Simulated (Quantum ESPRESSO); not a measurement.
A calculation with Quantum ESPRESSO 7.5 of SnSeS (native input, structure typed inline):

Contents of pw.in:

```
&CONTROL
  calculation = 'scf'
  prefix = 'pwscf'
  outdir = './tmp'
  pseudo_dir = './pseudo'
  tprnfor = .true.
  tstress = .true.
  disk_io = 'nowf'
/
&SYSTEM
  ibrav = 0
  nat = 3
  ntyp = 3
  ecutwfc = 60
  ecutrho = 480
  nbnd = 20
  occupations = 'smearing'
  smearing = 'fd'
  degauss = 0.00367493
/
&ELECTRONS
  conv_thr = 6d-10
  electron_maxstep = 120
  mixing_beta = 0.5
/
ATOMIC_SPECIES
Sn   118.7100 Sn_pbe_v1.uspp.F.UPF
Se    78.9710 Se_pbe_v1.uspp.F.UPF
S     32.0600 s_pbe_v1.4.uspp.F.UPF
CELL_PARAMETERS angstrom
   3.7602027100    0.0000000000    0.0000000000
  -1.8801013550    3.2564310702    0.0000000000
   0.0000000000    0.0000000000    6.3640250100
ATOMIC_POSITIONS crystal
Sn     0.3333333333    0.6666666667    0.0076460600
Se     0.0000000000    0.0000000000    0.7577104000
S      0.6666666667    0.3333333333    0.2346445400
K_POINTS automatic
8 8 4 0 0 0
```

Potentials or basis: SSSP 1.3 efficiency PBE.

Run with:

```console
$ OMP_NUM_THREADS=1 pw.x -in pw.in > pw.out
```

The cell comes from a database or a generator and needn't be the stable form of this composition.

Question: Write the same calculation in another form: ASE script, structure from a P1 CIF.

Answer: As run:

File run.py:

```python
import numpy as np
from ase.calculators.espresso import Espresso, EspressoProfile
from ase.io import read

atoms = read('SnSeS.cif')

input_data = {
    'control': {'calculation': 'scf', 'prefix': 'pwscf', 'outdir': './tmp', 'tprnfor': True, 'tstress': True, 'disk_io': 'nowf'},
    'system': {'ecutwfc': 60.0, 'ecutrho': 480.0, 'nbnd': 20, 'occupations': 'smearing', 'smearing': 'fd', 'degauss': 0.00367493},
    'electrons': {'conv_thr': 6e-10, 'electron_maxstep': 120, 'mixing_beta': 0.5},
}
pseudopotentials = {'Sn': 'Sn_pbe_v1.uspp.F.UPF', 'Se': 'Se_pbe_v1.uspp.F.UPF', 'S': 's_pbe_v1.4.uspp.F.UPF'}
profile = EspressoProfile(command='pw.x', pseudo_dir='pseudo')
dft = Espresso(profile=profile, input_data=input_data, pseudopotentials=pseudopotentials, kpts=(8, 8, 4), koffset=(0, 0, 0))
atoms.calc = dft

print(f'energy {atoms.get_potential_energy():.8f} eV')
print('forces (eV/A)')
print(np.round(atoms.get_forces(), 6))
print('stress (eV/A^3, Voigt)')
print(np.round(atoms.get_stress(), 8))
print(f'Fermi level {dft.get_fermi_level():.4f} eV')
```

SnSeS.cif

```cif
data_SnSeS
_cell_length_a 3.76020271
_cell_length_b 3.76020271
_cell_length_c 6.36402501
_cell_angle_alpha 90.00000000
_cell_angle_beta 90.00000000
_cell_angle_gamma 120.00000000
_space_group_name_H-M_alt 'P1'
_space_group_name_Hall 'P 1'
_space_group_IT_number 1
loop_
_space_group_symop_operation_xyz
'x,y,z'
loop_
_atom_site_label
_atom_site_type_symbol
_atom_site_symmetry_multiplicity
_atom_site_Wyckoff_symbol
_atom_site_fract_x
_atom_site_fract_y
_atom_site_fract_z
_atom_site_occupancy
Sn1 Sn 1 a 0.3333333333 0.6666666667 0.0076460600 1
Se1 Se 1 a 0.0000000000 0.0000000000 0.7577104000 1
S1 S 1 a 0.6666666667 0.3333333333 0.2346445400 1
```

Potentials or basis: SSSP 1.3 efficiency PBE.

Command:

```sh
$ OMP_NUM_THREADS=1 python run.py
```

Both were run:

|  | native input, structure typed inline | ASE script, structure from a P1 CIF |
| --- | --- | --- |
| Pressure | 2.1 GPa | 2.1 GPa |
| Largest force | 0.280 eV/Å | 0.280 eV/Å |
| Band gap on the k mesh | 0.99 eV, indirect (least direct gap 1.40 eV) | 0.99 eV, indirect (least direct gap 1.40 eV) |

Keys that steer only the numerical path or the files written may differ.

Caveat: spin-orbit coupling is left out, which moves the levels of the heavy elements; this functional lacks dispersion, which binds the layers, so the pressure and a relaxed spacing across them are unreliable.

Cost: two timed runs behind this (PBE single point; inputs of 3 atoms) took 63 s of wall time each, on one thread of Arm Neoverse V2. The hosts were shared with other jobs, which can slow a run.
